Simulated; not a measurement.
**BN: stiffness from a series of strains**

```yaml
crystal:
  lattice:
    - [2.50399, 0.00000, 0.00000]
    - [-1.25200, 2.16852, 0.00000]
    - [0.00000, 0.00000, 6.66120]
  atoms:
    - { symbol: B, position: [0.33333, 0.66667, 0.25000] }
    - { symbol: B, position: [0.66667, 0.33333, 0.75000] }
    - { symbol: N, position: [0.33333, 0.66667, 0.75000] }
    - { symbol: N, position: [0.66667, 0.33333, 0.25000] }
```

Atom numbers follow the list: B1, B2, N3, N4.

Conventional cell: a = 2.504 Å, b = 2.504 Å, c = 6.661 Å, α = 90.00°, β = 90.00°, γ = 120.00°. B (atom 1) is surrounded by 3 N at 1.45 Å. N (atom 3) has 3 B at 1.45 Å as nearest neighbours.

The cell is COD entry 9008997, as deposited and not checked against the literature; nothing was relaxed.

Level of theory: DFT, PBEsol, all-electron LAPW, scalar-relativistic.

Sampling and basis: a Γ-centred 11×11×4 k mesh, Fermi–Dirac smearing of 0.02 eV, basis error target 1 meV/atom, no spin polarisation.

The strain is applied along the Cartesian axes of the cell as listed (the other components stay zero). Fractional coordinates are held (clamped ions).

σ is the change of stress from the unstrained cell, whose pressure is 0.41 GPa (positive in compression); in σ tension is positive, so slopes are stress–strain coefficients at that pressure.

Only quantities that a quadratic follows smoothly over the whole series are listed; rougher ones are left out.

```tsv
εxx = εyy	σzz (GPa)	σxx (GPa)
-0.0300	-0.15	-37.50
-0.0200	-0.11	-23.80
-0.0100	-0.06	-11.33
0.0000	0.00	0.00
0.0200	0.13	19.59
0.0300	0.19	28.01
```

Problem. Fit the series and read off the stiffness at zero strain.

Solution. Least-squares fits y = p0 + p1 x + p2 x² to the rows give σzz (GPa): p1 = 5.78, p2 = 24; σxx (GPa): p1 = 1090, p2 = -5300. So C13 + C23 = 6 GPa and C11 + C12 = 1089 GPa, for these axes.

Problem. One run, at εxx = εyy = 0.0100, is withheld. Predict its row.

Solution. The fits give 0.06, 10.40; the run gave 0.06, 10.28.

Timing: 7 timed runs behind this (inputs of 4 atoms) needed 14 to 28 s of wall time each (median 24 s), on one thread of Arm Neoverse V2 or Intel Xeon Platinum 8488C (Sapphire Rapids). Launch command: `dft run input.yaml --threads 1 --pin off --max-ram 6144MiB --backend cpu --events-out ev --progress --plain --runs-dir out`. The hosts were shared with other jobs. The program was a development build.
